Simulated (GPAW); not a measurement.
# AlN (P6_3mc) in GPAW: further runs, part 2 of 2

GPAW 26.7.0. The steps go on from the part before.

## 5. Relaxation of cell and atoms, PBEsol+D3(BJ)+ATM

run.py

```python
from ase import Atoms
from ase.calculators.mixing import SumCalculator
from ase.filters import FrechetCellFilter
from ase.io import write
from ase.optimize import BFGS
from dftd3.ase import DFTD3
from gpaw import GPAW, PW, setup_paths

setup_paths.insert(0, '.')

atoms = Atoms(['Al', 'Al', 'N', 'N'],
              cell=[[3.113, 0.0, 0.0],
                    [-1.5565, 2.695937082, 0.0],
                    [0.0, 0.0, 4.981]],
              scaled_positions=[[0.6666666667, 0.3333333333, 0.5],
                                [0.3333333333, 0.6666666667, 0.0],
                                [0.6666666667, 0.3333333333, 0.88],
                                [0.3333333333, 0.6666666667, 0.38]],
              pbc=True)

calc = GPAW(mode=PW(800),
            xc='PBEsol',
            kpts={'size': (7, 7, 4), 'gamma': True},
            occupations={'name': 'fermi-dirac', 'width': 0.05},
            nbands=18,
            convergence={'density': 1e-05, 'forces': 0.0001},
            maxiter=150,
            txt='gpaw.txt')
atoms.calc = SumCalculator([calc, DFTD3(damping='d3bj', params_tweaks=dict(method='pbesol', atm=True))])
opt = BFGS(FrechetCellFilter(atoms), trajectory='relax.traj', logfile='-')
done = opt.run(fmax=0.02, steps=60)
calc.write('gs.gpw')
write('result.traj', atoms)
print('Converged:', done)
print('Cell:', atoms.cell.cellpar().round(4))
print('Volume:', round(atoms.get_volume(), 4))
print(atoms.get_scaled_positions().round(5))
```

Potentials or basis: PAW data sets generated in the run's folder for this functional, pw.

Run with:

```
> gpaw-setup -f PBEsol Al N
> OMP_NUM_THREADS=1 python run.py
```

gpaw.txt:

```text
__  _  _
 | _ |_)|_||  |
 |__||  | ||/\| - 26.7.0

Input parameters:
  mode=PW(ecut=800.0),
  convergence={'density': 1e-05, 'forces': 0.0001},
  kpts=MonkhorstPack(size=(7, 7, 4), gamma=True),
  maxiter=150,
  nbands=18,
  occupations=Occupations(name='fermi-dirac', width=0.05),
  xc=XC(name='PBEsol')

Diagonalizing LCAO Hamiltonian
Converting LCAO to pw mode

           N

           Al
        N

        Al

Atoms  # Å, Bohr magnetons
|   | symbol |         x |        y |        z |    initial magnetic moments |
|---|--------|-----------|----------|----------|-----------------------------|
| 0 |     Al |  1.556500 | 0.898646 | 2.490500 | ( 0.0000,  0.0000,  0.0000) |
| 1 |     Al | -0.000000 | 1.797291 | 0.000000 | ( 0.0000,  0.0000,  0.0000) |
| 2 |      N |  1.556500 | 0.898646 | 4.383280 | ( 0.0000,  0.0000,  0.0000) |
| 3 |      N | -0.000000 | 1.797291 | 1.892780 | ( 0.0000,  0.0000,  0.0000) |

Unit cell  # Å
| periodic |         x |        y |        z |  lengths |     angles |
|----------|-----------|----------|----------|----------|------------|
|      yes |  3.113000 | 0.000000 | 0.000000 | 3.113000 |  90.000000 |
|      yes | -1.556500 | 2.695937 | 0.000000 | 3.113000 |  90.000000 |
|      yes |  0.000000 | 0.000000 | 4.981000 | 4.981000 | 120.000000 |

Number of symmetries: 6
Symmetry operations  # r_c * U_cc + t_c -> r_c
|   | kind |            matrix            |
|---|------|------------------------------|
| 0 |  σ   |  1, 1, 0,  0,-1, 0,  0, 0, 1 |
| 1 |  E   |  1, 0, 0,  0, 1, 0,  0, 0, 1 |
| 2 |  C3  |  0, 1, 0, -1,-1, 0,  0, 0, 1 |
| 3 |  σ   |  0,-1, 0, -1, 0, 0,  0, 0, 1 |
| 4 |  σ   | -1, 0, 0,  1, 1, 0,  0, 0, 1 |
| 5 |  C3  | -1,-1, 0,  1, 0, 0,  0, 0, 1 |

BZ-sampling:
  Number of BZ points: 196
  Number of IBZ points: 28

  Monkhorst-Pack size: [7, 7, 4]
  Monkhorst-Pack shift: [0.0, 0.0, 0.125]

K-points  # in reciprocal-cell coordinates
|     |                                coordinates |     weight |
|-----|--------------------------------------------|------------|
|   0 | (  0.00000000,   0.00000000,   0.00000000) | 0.00510204 |
|   1 | (  0.00000000,   0.00000000,   0.25000000) | 0.01020408 |
|   2 | (  0.00000000,   0.00000000,   0.50000000) | 0.00510204 |
|   3 | (  0.14285714,   0.00000000,  -0.25000000) | 0.03061224 |
|   4 | (  0.14285714,   0.00000000,   0.00000000) | 0.03061224 |
|   5 | (  0.14285714,   0.00000000,   0.25000000) | 0.03061224 |
|   6 | (  0.14285714,   0.00000000,   0.50000000) | 0.03061224 |
|   7 | (  0.28571429,  -0.14285714,   0.00000000) | 0.03061224 |
|   8 | (  0.28571429,  -0.14285714,   0.25000000) | 0.06122449 |
|   9 | (  0.28571429,  -0.14285714,   0.50000000) | 0.03061224 |
| ... |                                            |            |
|  27 | (  0.42857143,   0.42857143,   0.50000000) | 0.03061224 |

Plane wave coefficients: 2177
Cutoff: 800.0 eV

Spin-components: 1 (collinear spins)
Bands:           18
Projectors:      20
Spin-degeneracy: 2
Datatype:        complex128
[... 313 lines left out ...]
density mixing:
  MSR1-Mixer
  Pratt-step length: 0.05
  Maximum mixing coefficient: 0.75
  Old densities: 10
  SVD Regularization: 0.005
  Good broyden scale: 1.0
  Trust region scale: 1.0
  Backstep threshold: 4.0
  History deletion threshold: 6.0
  Fourier metric: weight=20.0, sigma=0.015

occupation numbers:
  Fermi-Dirac:
    width: 0.0500  # eV

poisson solver:
  ecut: 6400.0  # eV

xc functional:
  name: PBEsol with 2 nearest neighbor stencil

convergence criteria:
- Maximum integral of absolute [dens]ity change: 1e-05 electrons / valence electron
- Maximum change in the atomic [forces] across last 2 cycles: 0.0001 eV/Ang OR
Maximum error relative to the maximum force is below inf
- Maximum [total energy] change in last 3 cyles: 0.0005 eV / valence electron
- Maximum integral of absolute [eigenst]ate change: 4e-08 eV^2 / valence electron
maximum number of iterations: 150

SCF iterations
|iter     | |      energy | eigst |  dens |force |
|---------|-|-------------|-------|-------|------|
|iter:   1| |  -31.251009 | -2.51 |       |      |
|iter:   2| |  -31.250717 | -5.22 | -2.36 |      |
|iter:   3| |  -31.249150c| -4.07 | -2.40 |      |
|iter:   4| |  -31.249134c| -5.53 | -3.16 |      |
|iter:   5| |  -31.249135c| -7.18 | -3.78 |      |
|iter:   6| |  -31.249136c| -8.05c| -4.03 |      |
|iter:   7| |  -31.249136c| -8.95c| -5.27c|      |
|iter:   8| |  -31.249136c| -9.62c| -5.72c|-3.74 |
|iter:   9| |  -31.249136c|-10.53c| -6.54c|-4.90c|

Converged in 9 steps
Energy contributions relative to reference atoms: (reference = -16132.195633)

Energy contributions:
  Kinetic:          35.631408
  Coulomb:         -31.118310
  Zero:              0.158669
  External:          0.000000
  Xc:              -35.920902
  Entropy:           0.000000
  Spinorbit:         0.000000
  ----------------------------
  Free energy:     -31.249136
  Extrapolated:    -31.249136

dipole moment: (-0.000000, -0.000001, 10.137583)  # |e|*Ang

Fermi level: 8.149
Eigenvalues  # (at kpt = [0.000, 0.000, 0.000])
| band index |      eig [eV] | occ [0-2] |
|------------|---------------|-----------|
|          0 |        -9.102 |     2.000 |
|          1 |        -6.909 |     2.000 |
|          2 |        -0.001 |     2.000 |
|          3 |         5.204 |     2.000 |
|          4 |         5.204 |     2.000 |
|          5 |         5.863 |     2.000 |
[... 8 lines left out ...]
|         14 |        19.121 |     0.000 |
|         15 |        19.121 |     0.000 |
|        ... |               |           |
|         17 |        20.702 |     0.000 |

Gap: 4.158 eV
Transition (v -> c):
  (s=0, k=0, n=7, [0.00, 0.00, 0.00]) -> (s=0, k=0, n=8, [0.00, 0.00, 0.00])
No difference between direct/indirect transitions
[... 632 lines left out ...]
density mixing:
  MSR1-Mixer
  Pratt-step length: 0.05
  Maximum mixing coefficient: 0.75
  Old densities: 10
  SVD Regularization: 0.005
  Good broyden scale: 1.0
  Trust region scale: 1.0
  Backstep threshold: 4.0
  History deletion threshold: 6.0
  Fourier metric: weight=20.0, sigma=0.015

occupation numbers:
  Fermi-Dirac:
    width: 0.0500  # eV

poisson solver:
  ecut: 6400.0  # eV

xc functional:
  name: PBEsol with 2 nearest neighbor stencil

convergence criteria:
- Maximum integral of absolute [dens]ity change: 1e-05 electrons / valence electron
- Maximum change in the atomic [forces] across last 2 cycles: 0.0001 eV/Ang OR
Maximum error relative to the maximum force is below inf
- Maximum [total energy] change in last 3 cyles: 0.0005 eV / valence electron
- Maximum integral of absolute [eigenst]ate change: 4e-08 eV^2 / valence electron
maximum number of iterations: 150

SCF iterations
|iter     | |      energy | eigst |  dens |force |
|---------|-|-------------|-------|-------|------|
|iter:   1| |  -31.243986 | -3.09 |       |      |
|iter:   2| |  -31.243872 | -5.82 | -2.56 |      |
|iter:   3| |  -31.243515c| -4.54 | -2.61 |      |
|iter:   4| |  -31.243523c| -6.27 | -3.32 |      |
|iter:   5| |  -31.243526c| -7.06 | -3.70 |      |
|iter:   6| |  -31.243527c| -8.02c| -4.22 |      |
|iter:   7| |  -31.243527c| -8.93c| -5.21c|      |
|iter:   8| |  -31.243527c| -9.33c| -5.68c|-3.96 |
|iter:   9| |  -31.243527c|-10.19c| -6.38c|-4.82c|

Converged in 9 steps
Energy contributions relative to reference atoms: (reference = -16132.195633)

Energy contributions:
  Kinetic:          37.249650
  Coulomb:         -32.388231
  Zero:              0.157802
  External:          0.000000
  Xc:              -36.262749
  Entropy:           0.000000
  Spinorbit:         0.000000
  ----------------------------
  Free energy:     -31.243527
  Extrapolated:    -31.243527

dipole moment: (-0.000000, -0.000001, 10.121126)  # |e|*Ang

Fermi level: 8.278
Eigenvalues  # (at kpt = [0.000, 0.000, 0.000])
| band index |      eig [eV] | occ [0-2] |
|------------|---------------|-----------|
|          0 |        -9.073 |     2.000 |
|          1 |        -6.857 |     2.000 |
|          2 |         0.047 |     2.000 |
|          3 |         5.268 |     2.000 |
|          4 |         5.268 |     2.000 |
|          5 |         5.929 |     2.000 |
[... 8 lines left out ...]
|         14 |        19.263 |     0.000 |
|         15 |        19.263 |     0.000 |
|        ... |               |           |
|         17 |        20.603 |     0.000 |

Gap: 4.207 eV
Transition (v -> c):
  (s=0, k=0, n=7, [0.00, 0.00, 0.00]) -> (s=0, k=0, n=8, [0.00, 0.00, 0.00])
No difference between direct/indirect transitions

Stress tensor  # eV/Ang^3
|         x |         y |         z |
|-----------|-----------|-----------|
| -0.019793 | -0.000000 |  0.000000 |
| -0.000000 | -0.019793 |  0.000000 |
|  0.000000 |  0.000000 | -0.017139 |

Forces  # eV/Ang
|        x |        y |        z |
|----------|----------|----------|
| -0.00000 | -0.00000 |  0.01182 |  # Al   0
|  0.00000 |  0.00000 |  0.01182 |  # Al   1
|  0.00000 |  0.00000 | -0.01158 |  # N    2
| -0.00000 |  0.00000 | -0.01155 |  # N    3

# Writing to gs.gpw (mode='')
```

Hardware: 1 thread of Intel Xeon 6975P-C (Granite Rapids), shared host.

What came out:

- Free energy: -32.0836 eV
- Relaxed volume: 10.35 Å³/atom
- Relaxed cell: a = 3.103 Å, b = 3.103 Å, c = 4.967 Å, α = 90.00°, β = 90.00°, γ = 120.00°
- Space group after relaxing (to 0.05 Å): P6_3mc (No. 186)
- Energy gained by relaxing: 0.5 meV/atom
- Ionic steps: 5
- Pressure after relaxing: 0.0 GPa
- Largest force after relaxing: 0.012 eV/Å
- Band gap on the k mesh: 4.21 eV, direct
- Dispersion energy per atom: -0.210 eV

Forces on the atoms (eV/Å):
```
Al   0.000  0.000  0.012
Al   0.000  0.000  0.012
N    0.000  0.000 -0.011
N    0.000  0.000 -0.011
```

Step by step:
```
step  energy change (eV)  largest force (eV/Å)  pressure (GPa)  volume (Å³)
   1              0.0000                0.1345           -1.88        41.80
   2             -0.0013                0.0792           -1.63        41.75
   3             -0.0022                0.0310           -0.85        41.59
   4             -0.0022                0.0337           -0.61        41.54
   5             -0.0019                0.0115            0.00        41.42
```

Final structure:
```yaml
crystal:
  lattice:
    - [3.10298, 0.00000, 0.00000]
    - [-1.55149, 2.68726, 0.00000]
    - [0.00000, 0.00000, 4.96678]
  atoms:
    - { symbol: Al, position: [0.66667, 0.33333, 0.49890] }
    - { symbol: Al, position: [0.33333, 0.66667, 0.99890] }
    - { symbol: N, position: [0.66667, 0.33333, 0.88110] }
    - { symbol: N, position: [0.33333, 0.66667, 0.38110] }
```

Caveat: the real-space grid changes only in steps as the cell moves. PBEsol gaps usually lie below the measured ones, often by a third to a half.

## 6. Relaxation of cell and atoms, PBEsol+D4

Changes to run.py since step 5:

```diff
@@ -5,3 +5,3 @@
 from ase.optimize import BFGS
-from dftd3.ase import DFTD3
+from dftd4.ase import DFTD4
 from gpaw import GPAW, PW, setup_paths
@@ -28,3 +28,3 @@
             txt='gpaw.txt')
-atoms.calc = SumCalculator([calc, DFTD3(damping='d3bj', params_tweaks=dict(method='pbesol', atm=True))])
+atoms.calc = SumCalculator([calc, DFTD4(method='pbesol')])
 opt = BFGS(FrechetCellFilter(atoms), trajectory='relax.traj', logfile='-')
```

Potentials or basis: PAW data sets generated in the run's folder for this functional, pw.

Run with:

```
> gpaw-setup -f PBEsol Al N
> OMP_NUM_THREADS=1 python run.py
```

Results (log left out):

```
Free energy                            : -31.9461 eV
Relaxed volume                         : 10.37 Å³/atom
Relaxed cell                           : a = 3.105 Å, b = 3.105 Å, c = 4.970 Å, α = 90.00°, β = 90.00°, γ = 120.00°
Space group after relaxing (to 0.05 Å) : P6_3mc (No. 186)
Energy gained by relaxing              : 0.4 meV/atom
Ionic steps                            : 5
Pressure after relaxing                : 0.0 GPa
Largest force after relaxing           : 0.011 eV/Å
Band gap on the k mesh                 : 4.19 eV, direct
Dispersion energy per atom             : -0.175 eV
```

Forces on the atoms (eV/Å):
```
Al   0.000  0.000  0.011
Al   0.000  0.000  0.011
N    0.000  0.000 -0.011
N    0.000  0.000 -0.011
```

Stress tensor (GPa, compression positive):
```
 0.11  0.00  0.00
 0.00  0.11  0.00
 0.00  0.00 -0.29
```

The path:
```tsv
step	energy change (eV)	largest force (eV/Å)	pressure (GPa)	volume (Å³)
1	0.0000	0.1342	-1.50	41.80
2	-0.0011	0.0790	-1.31	41.76
3	-0.0018	0.0207	-0.75	41.64
4	-0.0018	0.0247	-0.56	41.60
5	-0.0015	0.0109	-0.02	41.49
```

Final structure:
```yaml
crystal:
  lattice:
    - [3.10489, 0.00000, 0.00000]
    - [-1.55245, 2.68891, 0.00000]
    - [0.00000, 0.00000, 4.97009]
  atoms:
    - { symbol: Al, position: [0.66667, 0.33333, 0.49892] }
    - { symbol: Al, position: [0.33333, 0.66667, 0.99892] }
    - { symbol: N, position: [0.66667, 0.33333, 0.88109] }
    - { symbol: N, position: [0.33333, 0.66667, 0.38109] }
```

Levels at points of the mesh, in eV from the valence-band top:
```csv
k point,band 5,band 6,band 7,band 8,band 9,band 10,band 11,band 12
"(0.00, 0.00, 0.00)",-0.89,-0.23,-0.23,0.00,4.19,6.62,10.56,11.06
"(0.00, 0.00, 0.50)",-0.57,-0.57,-0.57,-0.57,6.44,6.44,10.26,10.26
```

Caveat: the real-space grid changes only in steps as the cell moves.

## 7. The runs side by side

| level | gap on the mesh (eV) | pressure (GPa) | relaxed volume (Å³/atom) | largest force (eV/Å) |
| --- | --- | --- | --- | --- |
| PBEsol | 4.08 | 0.0 | 10.50 | 0.01 |
| PBEsol+D3 | 4.18 | 0.0 | 10.39 | 0.01 |
| PBEsol+D3(BJ) | 4.23 | 0.0 | 10.33 | 0.01 |
| PBEsol+D3(BJ)+ATM | 4.21 | 0.0 | 10.35 | 0.01 |
| PBEsol+D4 | 4.19 | 0.0 | 10.37 | 0.01 |

Alike in all rows: task relaxation of cell and atoms; potentials or basis PAW data sets generated in the run's folder for this functional, pw; no spin polarisation; cell relaxed; k mesh 7 × 7 × 4; cutoff (eV) 800; smearing fermi-dirac 0.05 eV.

Caveats: the real-space grid changes only in steps as the cell moves.

Absolute energies hang on the potentials; compare differences alone.
